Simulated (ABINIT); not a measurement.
Runs of ABINIT 10.8.3 (patched build) on TiS2. Symmetry: P-3m1, No. 164, trigonal system. Conventional cell: a = 3.412 Å, b = 3.412 Å, c = 5.695 Å, α = 90.00°, β = 90.00°, γ = 120.00°. Ti (site symmetry -3m) is surrounded by 6 S at 2.43 Å. S (site symmetry 3m) has 3 Ti at 2.43 Å as nearest neighbours. 

| task | level | potentials or basis | k mesh | cutoff (eV) | fine-grid cutoff | mesh quality | gap on the mesh (eV) | pressure (GPa) | largest force (eV/Å) |
| --- | --- | --- | --- | --- | --- | --- | --- | --- | --- |
| band structure | AM05 | JTH PAW PBE v2.0 | 9 × 9 × 5 | 544 | 1088.46 eV | not flagged | none | -3.1 | (a) |
| band structure | PBEsol | JTH PAW PBE v2.0 | 9 × 9 × 5 | 544 | 1088.46 eV | not flagged | none | -3.4 | (b) |
| band structure | WC | JTH PAW PBE v2.0 | 9 × 9 × 5 | 544 | 1088.46 eV | not flagged | none | -3.2 | 0.23 |
| single point | PBEsol | JTH PAW PBE v2.0 | 7 × 7 × 4 | 544 | 1088.46 eV | not flagged | none | -3.4 | 0.24 |
| single point | r2SCAN | JTH PAW PBE v2.0 | 4 × 4 × 2 | 653 | 1251.72 eV | coarse | - | 2.2 | (d) |
| band structure | LDA-PZ | JTH PAW LDA v2.0 | 9 × 9 × 5 | 544 | 1088.46 eV | not flagged | none | -6.1 | (c) |
| single point | r2SCAN | JTH PAW PBE v2.0 | 5 × 5 × 3 | 653 | 1251.72 eV | coarse | 0.15 | 2.0 | 0.29 |

Alike in all rows: no spin polarisation; cell as given; smearing fermi-dirac 0.05 eV.

Task: Fill in the values left out.

Result: (a) 0.34; (b) 0.25; (c) 0.40; (d) 0.27.

Caveats: some runs use coarse meshes; the PAW data sets were made with another functional, which shifts forces and pressure a little (some runs); an odd mesh through Γ misses points on the zone boundary, where band edges often lie (some runs).

A gap of «none» marks a metal or a gap under the smearing width.

Runs at the PBE level aren't shown here.

Wall-clock times with 3 atoms in the input: PBEsol single point, 47 s; r2SCAN single point (2 runs), 66 to 93 s each; LDA-PZ band structure, 2 min; WC band structure, 2.1 min; AM05 band structure, 2.5 min; PBEsol band structure, 2.5 min. They ran on one thread of Arm Neoverse V1. Launch command: `abinit run.abi > log 2>&1`. This isn't a like-for-like benchmark. The hosts were shared with other jobs, which can slow a run.
